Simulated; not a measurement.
Method: DFT PBE, scalar-relativistic, plane waves, PAW.

Settings: cutoff 420 eV, Γ-centred mesh 10×10×6 on the computed 2-atom cell, Gaussian smearing of 0.10 eV; no spin polarisation.

```xyz
2
Lattice="2.5875 -3.5876 -0.0816 2.4888 3.5161 -0.1191 -0.2768 -0.0374 6.9098" Properties=species:S:1:pos:R:3 pbc="T T T"
Ba   -0.0702   -0.0712    0.0159
Sr    2.4699    0.0167    3.3386
```

Task: Is this geometry at equilibrium? Which atom feels the largest force?

Result: It isn't. Atom 1 (Ba) feels (0.10, 0.01, 0.00) eV/Å, 0.104 eV/Å in size, and symmetry-related atoms feel the same size.

Task: Give all forces and the stress.

Result:
```
atom Fx Fy Fz
 Ba1   0.103   0.013   0.002
 Sr2  -0.103  -0.013  -0.002
```
Stress (GPa, compression positive):
```
-0.61  0.25  0.91
 0.25 -0.89 -0.02
 0.91 -0.02 -0.12
```

The PBE single point behind this (2 atoms in its input) needed 88 s on one thread (processor not recorded). The program was a development build.
